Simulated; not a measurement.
VCl2O (Immm); total moment held at 1.2 μB.

```xyz
4
Lattice="-1.7589 1.8211 6.5445 1.7589 -1.8211 6.5445 1.7589 1.8211 -6.5445" Properties=species:S:1:pos:R:3 pbc="T T T"
V     0.0000    1.8211    0.0000
Cl    0.0000    0.0000    8.2092
Cl    0.0000    0.0000    4.8799
O     0.0000    0.0000    0.0000
```

The geometry is a structure from the Materials Project, held fixed and not relaxed.

Functional, mesh and filling: PBE, 8×8×8 k mesh, Fermi–Dirac smearing of 0.05 eV. LAPW is all-electron LAPW. Site moments are integrated in spheres about the atoms. Start moments (μB): V1 1.2.

The self-consistent cycle went as follows.

```json
{"iteration": "1", "Harris–Foulkes energy less the last (meV)": "-2507.858", "density residual (eV)": "8.0e+00", "M (μB)": "1.2000", "∫|m| (μB)": "1.2681"}
{"iteration": "2", "Harris–Foulkes energy less the last (meV)": "-56.283", "density residual (eV)": "1.2e+00", "M (μB)": "1.2000", "∫|m| (μB)": "1.3718"}
{"iteration": "3", "Harris–Foulkes energy less the last (meV)": "49.460", "density residual (eV)": "4.3e-01", "M (μB)": "1.2000", "∫|m| (μB)": "1.3530"}
{"iteration": "4", "Harris–Foulkes energy less the last (meV)": "76.133", "density residual (eV)": "5.9e-02", "M (μB)": "1.2000", "∫|m| (μB)": "1.4011"}
{"iteration": "5", "Harris–Foulkes energy less the last (meV)": "15.218", "density residual (eV)": "5.5e-02", "M (μB)": "1.2000", "∫|m| (μB)": "1.4039"}
{"iteration": "6", "Harris–Foulkes energy less the last (meV)": "-0.216", "density residual (eV)": "8.2e-03", "M (μB)": "1.2000", "∫|m| (μB)": "1.4086"}
{"iteration": "7", "Harris–Foulkes energy less the last (meV)": "-0.425", "density residual (eV)": "9.4e-04", "M (μB)": "1.2000", "∫|m| (μB)": "1.4090"}
{"iteration": "8", "Harris–Foulkes energy less the last (meV)": "-0.009", "density residual (eV)": "3.2e-04", "M (μB)": "1.2000", "∫|m| (μB)": "1.4055"}
{"iteration": "9", "Harris–Foulkes energy less the last (meV)": "0.008", "density residual (eV)": "3.1e-05", "M (μB)": "1.2000", "∫|m| (μB)": "1.4042"}
{"iteration": "10", "Harris–Foulkes energy less the last (meV)": "-0.004", "density residual (eV)": "1.5e-05", "M (μB)": "1.2000", "∫|m| (μB)": "1.4023"}
{"iteration": "11", "Harris–Foulkes energy less the last (meV)": "0.000", "density residual (eV)": "5.0e-07", "M (μB)": "1.2000", "∫|m| (μB)": "1.4017"}
{"iteration": "12", "Harris–Foulkes energy less the last (meV)": "0.000", "density residual (eV)": "2.6e-08", "M (μB)": "1.2000", "∫|m| (μB)": "1.4015"}
{"iteration": "13", "Harris–Foulkes energy less the last (meV)": "0.000", "density residual (eV)": "4.0e-08", "M (μB)": "1.2000", "∫|m| (μB)": "1.4015"}
```

Site moments (μB): V1 0.99, Cl2 0.02, Cl3 0.02, O4 -0.08. Cell moment 1.20 μB.

The runs typed with the search for lower states off end where their start leads. The magnetic state is the one that this cell and start allow. It needn't be the compound's measured order, which may need a larger cell or be absent.

Cost: the run behind this (4 atoms in its input) took 84 s of wall time on 2 threads of Intel Xeon 6975P-C (Granite Rapids), with a peak memory of 1.8 GiB. Launch command: `dft run input.yaml --threads 2 --pin off --max-ram 6144MiB --backend cpu --events-out ev --progress --plain --runs-dir out`. The host was shared, so the time is rough. The program was a development build.
